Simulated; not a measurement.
Method: DFT PBE, scalar-relativistic, plane waves, PAW. Settings: cutoff 420 eV, Γ-centred meshes no coarser than 0.19 Å⁻¹ for metals and 0.3 Å⁻¹ for insulators (2π included), Gaussian smearing.

All energies are static (0 K, no zero-point motion). Only the structures computed here compete, so a lower one can exist. The k mesh leaves about 4 meV/atom of noise in metals. No run is spin-polarised.

3 distinct structures were compared, and only named types are asked about.

Q: Which is lower for SiNi2, the cotunnite or the Ni2In structure, and by how much?

A: The cotunnite structure, by 49 meV/atom. It takes 11.0 Å³/atom against 11.0.

Timing: 8 of the runs behind this (PBE cell relaxation) took 8.6 s to 3.3 min of wall time each (median 66 s), on 1 to 4 threads of various Arm Neoverse processors. The hosts were shared, and the program was a development build.
